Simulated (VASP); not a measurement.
# SrFe2As2 (Fmmm) in VASP: further runs, part 2 of 2

VASP 6.6.1.

## 3. Electric field gradients, PBEsol, collinear spin, ferromagnetic start

INCAR

```
PREC = Accurate
ENCUT = 700
EDIFF = 1E-7
ISMEAR = -1
SIGMA = 0.02
LREAL = F
LASPH = T
NELM = 100
ALGO = Normal
ISIF = 2
LWAVE = F
LCHARG = F
ISPIN = 2
MAGMOM = 0 2.5 2.5 0 0
LORBIT = 11
LMAXMIX = 4
GGA = PS
LEFG = T
```

KPOINTS

```
regular mesh
0
Gamma
  6 6 6
```

POSCAR

```
SrFe2As2
1.0
    0.0000000000      2.7891500000      6.1482500000
    2.7587500000      0.0000000000      6.1482500000
    2.7587500000      2.7891500000      0.0000000000
Sr Fe As
1 2 2
Direct
    0.0000000000      0.0000000000      0.0000000000
    0.7500000000      0.7500000000      0.7500000000
    0.2500000000      0.2500000000      0.2500000000
    0.3612000000      0.3612000000      0.6388000000
    0.6388000000      0.6388000000      0.3612000000
```

Potentials or basis: VASP PAW PBE potentials, release 64 (Sr_sv, Fe, As).

Command:

```sh
$ cat potpaw_PBE.64/Sr_sv/POTCAR potpaw_PBE.64/Fe/POTCAR potpaw_PBE.64/As/POTCAR > POTCAR
$ mpirun -np 1 vasp_std > vasp.out
```

OUTCAR:

```text
PREC = Accurate
   ENCUT = 700
   EDIFF = 1E-7
   ISMEAR = -1
   LREAL = F
   LASPH = T
   NELM = 100
   ISIF = 2
   ISPIN = 2
   LORBIT = 11
   GGA = PS

 ion  position               nearest neighbor table
   1  0.000  0.000  0.000-   5 3.24   5 3.24   4 3.24   4 3.24   4 3.27   5 3.27   5 3.27   4 3.27
                             2 3.65   2 3.65   3 3.65   3 3.65   3 3.65   3 3.65   2 3.65   2 3.65
   2  0.750  0.750  0.750-   4 2.39   4 2.39   5 2.39   5 2.39   3 2.76   3 2.76   3 2.79   3 2.79
                             1 3.65   1 3.65   1 3.65   1 3.65
   3  0.250  0.250  0.250-   4 2.39   4 2.39   5 2.39   5 2.39   2 2.76   2 2.76   2 2.79   2 2.79
                             1 3.65   1 3.65   1 3.65   1 3.65
   4  0.361  0.361  0.639-   3 2.39   3 2.39   2 2.39   2 2.39   1 3.24   1 3.24   1 3.27   1 3.27

   5  0.639  0.639  0.361-   3 2.39   3 2.39   2 2.39   2 2.39   1 3.24   1 3.24   1 3.27   1 3.27

  LATTYP: Found a face centered orthorhombic cell.
 ALAT       =     5.5175000000
 B/A-ratio  =     1.0110194835
 C/A-ratio  =     2.2286361577

  Lattice vectors:

 A1 = (   0.0000000000,   2.7891500000,   6.1482500000)
 A2 = (   2.7587500000,   0.0000000000,   6.1482500000)
 A3 = (   2.7587500000,   2.7891500000,   0.0000000000)

Analysis of symmetry for initial positions (statically):
=====================================================================
 Subroutine PRICEL returns:
 Original cell was already a primitive cell.

 Routine SETGRP: Setting up the symmetry group for a
 face centered orthorhombic supercell.

 Subroutine GETGRP returns: Found  8 space group operations
 (whereof  8 operations were pure point group operations)
 out of a pool of  8 trial point group operations.

[... 1559 lines left out ...]
     2.758750000  2.789150000  0.000000000     0.181241504  0.179266085 -0.081323954

 POSITION                                       TOTAL-FORCE (eV/Angst)
 -----------------------------------------------------------------------------------
      0.00000      0.00000      0.00000         0.000000      0.000000      0.000000
      4.13813      4.18372      9.22237        -0.000000     -0.000000      0.000000
      1.37938      1.39457      3.07412        -0.000000      0.000000      0.000000
      2.75875      2.78915      4.44150         0.000000      0.000000     -1.342766
      2.75875      2.78915      7.85500         0.000000      0.000000      1.342766
 -----------------------------------------------------------------------------------
    total drift:                                0.000000      0.000000     -0.000000

  FREE ENERGIE OF THE ION-ELECTRON SYSTEM (eV)
  ---------------------------------------------------
  free  energy   TOTEN  =       -32.5016997902 eV

  energy  without entropy=      -32.4964260236  energy(sigma->0) =      -32.49906291

 Electric field gradients (V/A^2)
---------------------------------------------------------------------
 ion       V_xx      V_yy      V_zz      V_xy      V_xz      V_yz
---------------------------------------------------------------------
   1      15.095    19.808   -34.903    -0.000     0.000     0.000
   2      -0.059    -2.809     2.868     0.000    -0.000    -0.000
   3      -0.059    -2.809     2.868     0.000    -0.000    -0.000
   4      -2.147     0.667     1.480    -0.000    -0.000    -0.000
   5      -2.147     0.667     1.480    -0.000    -0.000    -0.000
---------------------------------------------------------------------

 Electric field gradients after diagonalization (V/A^2)
 (convention: |V_zz| > |V_xx| > |V_yy|)
----------------------------------------------------------------------
 ion       V_xx      V_yy      V_zz     asymmetry (V_yy - V_xx)/ V_zz
----------------------------------------------------------------------
   1      19.808    15.095   -34.903       0.135
   2      -2.809    -0.059     2.868       0.959
   3      -2.809    -0.059     2.868       0.959
   4       1.480     0.667    -2.147       0.379
   5       1.480     0.667    -2.147       0.379
----------------------------------------------------------------------

           NMR quadrupolar parameters

 Cq : quadrupolar parameter    Cq=e*Q*V_zz/h
 eta: asymmetry parameters     (V_yy - V_xx)/ V_zz
 Q  : nuclear electric quadrupole moment in mb (millibarn)
----------------------------------------------------------------------
 ion       Cq(MHz)       eta       Q (mb)
----------------------------------------------------------------------
   1      -0.084       0.135       1.000
   2       0.007       0.959       1.000
   3       0.007       0.959       1.000
   4      -0.005       0.379       1.000
   5      -0.005       0.379       1.000
----------------------------------------------------------------------

 total charge

# of ion       s       p       d       tot
------------------------------------------
    1        2.006   5.742   0.235   7.983
    2        0.385   0.448   6.399   7.233
    3        0.385   0.448   6.399   7.233
    4        1.211   1.558   0.067   2.836
    5        1.211   1.558   0.067   2.836
--------------------------------------------------
tot          5.199   9.754  13.168  28.121

 magnetization (x)

# of ion       s       p       d       tot
------------------------------------------
    1        0.001   0.001   0.003   0.004
    2        0.005   0.006   0.676   0.687
    3        0.005   0.006   0.676   0.687
    4       -0.001  -0.040   0.002  -0.039
    5       -0.001  -0.040   0.002  -0.039
--------------------------------------------------
tot          0.010  -0.068   1.360   1.302
```

OSZICAR:

```text
N       E                     dE             d eps       ncg     rms          rms(c)
DAV:   1     0.314806344363E+03    0.31481E+03   -0.18353E+04  4600   0.179E+03
DAV:   2    -0.404048251832E+01   -0.31885E+03   -0.30671E+03  4632   0.371E+02
DAV:   3    -0.346937438368E+02   -0.30653E+02   -0.29314E+02  6339   0.123E+02
DAV:   4    -0.361456918761E+02   -0.14519E+01   -0.14416E+01  7485   0.245E+01
DAV:   5    -0.362011312016E+02   -0.55439E-01   -0.55371E-01  6872   0.376E+00    0.289E+01
DAV:   6    -0.515096064353E+02   -0.15308E+02   -0.11839E+02  6763   0.132E+02    0.475E+01
DAV:   7    -0.320630666379E+02    0.19447E+02   -0.58064E+01  6004   0.105E+02    0.761E+00
DAV:   8    -0.326188954756E+02   -0.55583E+00   -0.59137E+00  5562   0.115E+01    0.676E+00
DAV:   9    -0.325020673269E+02    0.11683E+00   -0.64235E-01  7819   0.661E+00    0.332E+00
DAV:  10    -0.325040986267E+02   -0.20313E-02   -0.70635E-02  6677   0.165E+00    0.203E+00
DAV:  11    -0.325030453535E+02    0.10533E-02   -0.88577E-03  7169   0.727E-01    0.881E-01
DAV:  12    -0.325016845487E+02    0.13608E-02   -0.79947E-03  7284   0.100E+00    0.257E-01
DAV:  13    -0.325017188088E+02   -0.34260E-04   -0.99321E-04  6125   0.232E-01    0.169E-01
DAV:  14    -0.325017017389E+02    0.17070E-04   -0.78839E-05  6393   0.729E-02    0.100E-01
DAV:  15    -0.325017010633E+02    0.67558E-06   -0.37593E-05  6559   0.451E-02    0.568E-02
DAV:  16    -0.325017002476E+02    0.81576E-06   -0.90280E-06  6329   0.215E-02    0.332E-02
DAV:  17    -0.325016997450E+02    0.50263E-06   -0.31239E-06  7072   0.122E-02    0.168E-02
DAV:  18    -0.325016997902E+02   -0.45282E-07   -0.45702E-07  5846   0.492E-03
   1 F= -.32501700E+02 E0= -.32499063E+02  d E =-.527377E-02  mag=     1.3105
```

stdout:

```text
POSCAR found type information on POSCAR SrFeAs
 POSCAR found :  3 types and       5 ions
 scaLAPACK will be used
 -----------------------------------------------------------------------------
|                                                                             |
|                                                                             |
|     You enforced a specific xc type in the INCAR file but a different       |
|     I HOPE YOU KNOW WHAT YOU ARE DOING!                                     |
|                                                                             |
 -----------------------------------------------------------------------------

 LDA part: xc-table for (Slater+PW92), standard interpolation
 POSCAR, INCAR and KPOINTS ok, starting setup
 FFT: planning ... GRIDC
 FFT: planning ... GRID_SOFT
 FFT: planning ... GRID
 WAVECAR not read
 entering main loop
ion   1

ion   2

ion   3

ion   4

ion   5
```

Wall time 3.9 min (1 thread of Intel Xeon 6975P-C (Granite Rapids), shared host); peak memory 0.63 GiB.

What came out:

* Free energy: -32.5017 eV
* Pressure: -8.6 GPa
* Largest force: 1.343 eV/Å
* Band gap on the k mesh: none (metal or under the smearing width)
* Net moment: 1.31 μB per cell
* Site moments: Sr +0.00; Fe +0.69; As -0.04 μB
* Valence electrons inside the program's atomic spheres: Sr 7.98; Fe 7.23; As 2.84

Forces in eV/Å, atoms in the order of the input:
```
Sr   0.000  0.000  0.000
Fe   0.000  0.000  0.000
Fe   0.000  0.000  0.000
As   0.000  0.000 -1.343
As   0.000  0.000  1.343
```

Electric field gradients, principal values (V/Å²):
```tsv
atom	Vxx	Vyy	Vzz
1 Sr	15.095	19.808	-34.903
2 Fe	-0.059	-2.809	2.868
3 Fe	-0.059	-2.809	2.868
4 As	0.667	1.480	-2.147
5 As	0.667	1.480	-2.147
```

Caveat: the PAW data sets were made with another functional, which shifts forces and pressure a little; only a ferromagnetic start was run, and an antiferromagnetic order may lie lower in energy.
